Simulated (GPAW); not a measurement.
MgSe:

```xyz
2
Lattice="0.0000 2.9689 2.9689 2.9689 0.0000 2.9689 2.9689 2.9689 0.0000" Properties=species:S:1:pos:R:3 pbc="T T T"
Se    4.4534    4.4534    4.4534
Mg    0.0000    0.0000    0.0000
```

The cell comes from a database or a generator and needn't be the stable form of this composition.

```yaml
Program: GPAW 26.7.0
Task: single point
Functional: PBE
Potentials_or_basis: GPAW PAW data sets (gpaw-data 1.2.1)
Cutoff: 800 eV
Basis: pw
k_mesh: 8 × 8 × 8
Occupations: fermi-dirac, width 0.05 eV
Spin: no spin polarisation
```

On this cell: pressure 1.4 GPa; largest force zero by symmetry; band gap on the k mesh 2.68 eV, direct.

The same run follows on a disturbed copy (atoms moved at random, drawn with an rms of 0.05 Å):

```
CELL_PARAMETERS angstrom
0.00000 2.96893 2.96893
2.96893 0.00000 2.96893
2.96893 2.96893 0.00000
ATOMIC_POSITIONS crystal
Se 0.74436 0.75134 0.75082
Mg 0.99579 0.00543 0.00750
```

Task: What changes?

Result: The energy moves by +2.3 meV/atom; pressure 1.4 GPa; largest force 0.207 eV/Å; band gap on the k mesh 2.61 eV, direct.

Forces on the atoms (eV/Å):
```
Se   0.157  0.115  0.071
Mg  -0.157 -0.115 -0.071
```

Stress tensor (GPa, compression positive):
```
 1.39 -0.27 -0.42
-0.27  1.40 -0.57
-0.42 -0.57  1.41
```

Timing: of two timed runs behind this (PBE single point; inputs of 2 atoms), the shorter took 26 s of wall time and the longer 2.6 min, on one thread of Intel Xeon Platinum 8375C (Ice Lake). The hosts were shared with other jobs.
